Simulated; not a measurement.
## A series in volume scale on GdCu

All results are calculated. Periodic Kohn-Sham DFT of a crystal at fixed atoms, scaled to volume_scale times the given cell; pressure positive in compression, energy less spherical unpolarised free atoms, largest_vzz the field gradient of largest size among the nuclei.

The cell before it is scaled or strained (space group Pm-3m, No. 221):
```
GdCu
1.0
      3.5020     0.0000     0.0000
      0.0000     3.5020     0.0000
      0.0000     0.0000     3.5020
Gd Cu
1 1
Direct
  0.50000 0.50000 0.50000
  0.00000 0.00000 0.00000
```

Settings of every row: method frozen-core PAW; functional PBE; relativity scalar; k mesh 9x9x9; filling fermi-dirac; smearing width 0.08 eV; wave cutoff 420 eV; paw set soft_2.

Atom:
| element | start moment (bohr magneton) |
| --- | --- |
| Gd | 7 |
| Cu | 0 |

Limits: no spin-orbit coupling on heavy atoms; open f shell, the state may not be the lowest; with one magnetic atom in the cell only parallel moments are possible.

| row | volume scale | V (Å³/atom) | pressure (GPa) |
| --- | --- | --- | --- |
| 1 | 0.96 | 20.615 | 3.496 |
| 2 | 0.98 | 21.045 | ? |
| 3 | 1 | 21.474 | 0.568 |
| 4 | 1.02 | 21.904 | -0.682 |
| 5 | 1.04 | 22.333 | -1.807 |

Cell moment is 7.09 bohr magneton in every row.

Question: what pressure should row 2 give?

Worked fit of pressure. Take u = (V_r/V)^(2/3) − 1 with V_r = 21.689 Å³ an atom, which is twice the finite (Eulerian) strain; such expansions in the strain, on which the Birch-Murnaghan equation of state is built, carry the rest volume and the bulk modulus. The shown rows have u = 0.03444, 0.00666, -0.00655, -0.01932. Least squares give pressure = −0.0736 + 94.712 × u + 259.39 × u² GPa; a straight line predicts inner rows, each left out in turn, worse (root mean square 0.11 against 0.0018 GPa). The rows lie off it by 0.000, -0.001, 0.001, 0.000. The withheld row has u = 0.0203, so the fit gives −0.0736 + 94.712 × (0.0203) + 259.39 × (0.0203)² = 1.956 GPa.

The calculation gave 1.955 GPa. The fit lies 0.001 GPa (0.019 % of the column's range) above it, one unit of the last digit.

Time and hardware: 5 timed runs behind this (inputs of 2 atoms) took 6.8 to 14 s of wall time each (median 8 s), on one thread (processor not recorded). The program was a development build.
